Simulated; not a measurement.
AlNi:

```xyz
2
Lattice="2.8810 0.0000 0.0000 0.0000 2.8810 0.0000 0.0000 0.0000 2.8810" Properties=species:S:1:pos:R:3 pbc="T T T"
Ni    1.4405    1.4405    1.4405
Al    0.0000    0.0000    0.0000
```

Base run:

```yaml
Program: an electronic-structure code
Functional: RPBE
Potentials_or_basis: all-electron LAPW, scalar-relativistic
Cutoff: 255 eV
Density_cutoff: 1020 eV
Basis_error_allowed: 0.001 eV/atom
k_mesh: 9 × 9 × 9
Occupations: fermi-dirac, width 0.05 eV
Spin: collinear spin, ferromagnetic start
Starting_moments: "[1.0, 0.0] μB"
```

Its results: pressure 5.8 GPa; net moment 0.00 μB per cell.

After a change of settings the same cell gave: pressure -3.1 GPa; net moment 0.00 μB per cell. Which change was it?
A. functional from RPBE to PBEsol; hubbard terms from none to Ni d U = 4 eV
B. functional from RPBE to LDA; occupations from fermi-dirac, width 0.05 eV to gaussian, width 0.1 eV
C. functional from RPBE to PBE; occupations from fermi-dirac, width 0.05 eV to gaussian, width 0.015 eV
D. functional from RPBE to r2SCAN

D.

Not every run made on this cell is shown here.

Timing: 15 timed runs behind this (inputs of 2 atoms) took 5.3 to 16 s of wall time each (median 7.3 s), on 2 threads of various Arm Neoverse and Intel Xeon processors. The hosts were shared with other jobs. The program was a development build.
